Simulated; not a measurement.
Input and command of a plane-wave DFT calculation:

```yaml
crystal:
  lattice:
    - [3.5342255681, 0.0, 0.0]
    - [-1.767112784, 3.0607291247, 0.0]
    - [0.0, 0.0, 6.459159]
  atoms:
    - { symbol: Li, position: [0.0, 0.0, 0.5] }
    - { symbol: V, position: [0.0, 0.0, 0.0], spin: 2.0, spin_axis: [0.0, 0.0, 1.0] }
    - { symbol: Se, position: [0.3333333333, 0.6666666667, 0.233269] }
    - { symbol: Se, position: [0.6666666667, 0.3333333333, 0.766731] }
basis:
  ecutwfc: 420
kpoints:
  mp_grid: { grid: [12, 12, 8] }
hamiltonian:
  xc: pbe
scf:
  occupations: { method: gaussian, width: 0.1 }
  convergence: { dr2_threshold: 1.0e-10 }
output:
  forces: true
  stress: true
  eigenvalues: true
  populations: true
magnetization:
  noncollinear: true
  spin_orbit: true
```

```bash
dft run input.yaml --threads 1 --pin off --max-ram 2560MiB --backend cpu --events-out ev --progress --plain --runs-dir out
```

Processor: INTEL(R) XEON(R) PLATINUM 8581C CPU @ 2.10GHz (Emerald Rapids), 1 thread, on a host shared with other jobs.

Q: Estimate time, memory and problem size.

A: About 2.4 min on 1 thread of INTEL(R) XEON(R) PLATINUM 8581C CPU @ 2.10GHz (Emerald Rapids) (shared host), peak memory 1.2 GiB. It solves 58 bands at 131 k points (the mesh reduced by symmetry) with about 1335 plane waves, in 18 SCF iterations.
